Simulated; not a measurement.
# Two inputs for AlTlCl4

Cell: a computed structure from the Materials Project (it need not be an observed phase).

Space group Pnma (No. 62); a = 10.8047, b = 7.0311, c = 9.3074 Å.

| site | Wyckoff | site symmetry | x | y | z |
| --- | --- | --- | --- | --- | --- |
| Al | 4c | .m. | 0.4353 | 0.2500 | 0.3139 |
| Tl | 4c | .m. | 0.6882 | 0.7500 | 0.1893 |
| Cl9 | 8d | 1 | 0.4256 | 0.4971 | 0.1788 |
| Cl10 | 4c | .m. | 0.2783 | 0.2500 | 0.4536 |
| Cl16 | 4c | .m. | 0.8928 | 0.7500 | 0.9269 |

One atom of each set is listed.

Reference run. Computed with an electronic-structure code: DFT, PBE, plane waves and PAW, scalar-relativistic, 420 eV cutoff, Γ-centred 3×4×3 k-points, Fermi–Dirac smearing 0.02 eV.

Task: The input is changed as follows: `total_charge`: not typed → 1; `scf.n_extra_bands`: not typed → 4. What happens to V_zz (10²¹ V/m²) and η?

Result: 

| site | V_zz reference | η reference | V_zz changed | η changed |
| --- | --- | --- | --- | --- |
| Al | -0.37 | 0.24 | -0.39 | 0.27 |
| Tl | -5.58 | 0.21 | -5.20 | 0.24 |
| Cl9 | 10.77 | 0.18 | 9.11 | 0.72 |
| Cl10 | 11.48 | 0.15 | 10.68 | 0.31 |
| Cl16 | 13.27 | 0.03 | 12.34 | 0.09 |

The largest change of V_zz is on Cl9, from 10.77 to 9.11. In per cent, |V_zz| changes by -7 on Tl, -15 to -7 on Cl (all sites that start above 2). Where |V_zz| stays above 0.1, η moves most on Cl9, from 0.18 to 0.72. The changed cell holds a charge of +1 on a uniform background, so it isn't the neutral crystal. It has an odd number of electrons and no spin polarisation, so the extra carrier is shared by both spins and spread out, where a real one carries spin and can localise. The gap no longer holds the Fermi energy in the changed run, so its gradients also hang on the k-mesh and the smearing. SCF iterations: 6 and 11.

On the reference run: Spin–orbit coupling is left out, which by the program's warning shifts gradients at and beside Tl by some per cent, and by up to a factor of two.

Two timed runs behind this (inputs of 24 atoms) took 2.6 min of wall time each, on one thread of Arm Neoverse N1. Launch command: `dft run input.yaml --threads 1 --pin off --max-ram 2560MiB --backend cpu --events-out ev --progress --plain --runs-dir out`. The hosts were shared with other jobs. The program was a development build.
